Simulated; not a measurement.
Relaxation of MnCu

Level of theory: DFT PBE, scalar-relativistic, plane waves, PAW. Run with 420 eV cutoff, 12×12×10 k-mesh, Gaussian smearing of 0.10 eV, collinear spin.

What was changed in CuSn: Sn → Mn on all its sites, cell and atoms relaxed.

Command:

```bash
dft run input.yaml --threads 1 --pin off --max-ram 2560MiB --backend cpu --events-out ev --progress --plain --runs-dir out
```

Input:

```yaml
crystal:
  lattice:
    - [3.8508757157, 0.0, 0.0]
    - [-1.9254378578, 3.3349561966, 0.0]
    - [0.0, 0.0, 4.7722705735]
  atoms:
    - { symbol: Cu, position: [0.0, 0.0, 0.0], spin: 0.19 }
    - { symbol: Cu, position: [0.0, 0.0, 0.5], spin: 0.19 }
    - { symbol: Mn, position: [0.3333333333, 0.6666666667, 0.25], spin: 3.93 }
    - { symbol: Mn, position: [0.6666666667, 0.3333333333, 0.75], spin: 3.93 }
basis:
  ecutwfc: 420
kpoints:
  mp_grid: { grid: [12, 12, 10] }
hamiltonian:
  xc: pbe
scf:
  occupations: { method: gaussian, width: 0.1 }
output:
  forces: true
  stress: true
  eigenvalues: true
  populations: true
magnetization:
  spin_polarized: true
relax:
  adjacent_minimum: "off"
  f_tol: 0.01
  max_steps: 60
  cell: { stress_tol: 0.1 }
```

F is the free energy. Steps run on the plane waves of an earlier cell, but the last one, and at times one on the way, on a freshly chosen basis, so a repeated geometry can differ a little in energy.

Steps:

```
step F − F(1) (eV) largest force component (eV/Å) V (Å³/atom) P (GPa)
   1         0.0000                           0.000       15.322     0.51
   2        -0.0004                           0.000       15.369     0.22
   3        -0.0004                           0.000       15.404     0.00
   4        -0.0006                           0.000       15.404    -0.01
```

Relaxed structure:

```
CELL_PARAMETERS angstrom
3.85584 0.00000 0.00000
-1.92792 3.33925 0.00000
0.00000 0.00000 4.78563
ATOMIC_POSITIONS crystal
Cu 0.00000 0.00000 0.00000
Cu 0.00000 0.00000 0.50000
Mn 0.33333 0.66667 0.25000
Mn 0.66667 0.33333 0.75000
```

It takes space group P6_3/mmc (No. 194, hexagonal). The conventional cell has a = 3.856 Å, b = 3.856 Å, c = 4.786 Å, α = 90.00°, β = 90.00°, γ = 120.00°. Around Cu (site symmetry -3m) lie 2 Cu at 2.39 Å and 6 Mn at 2.53 Å. Mn (site symmetry -6m2) is surrounded by 6 Cu at 2.53 Å.

The run converged. The run took 110 s on 1 thread of AMD EPYC 7R43 64-Core Processor (Zen 3), on a shared host, peak memory 0.77 GiB.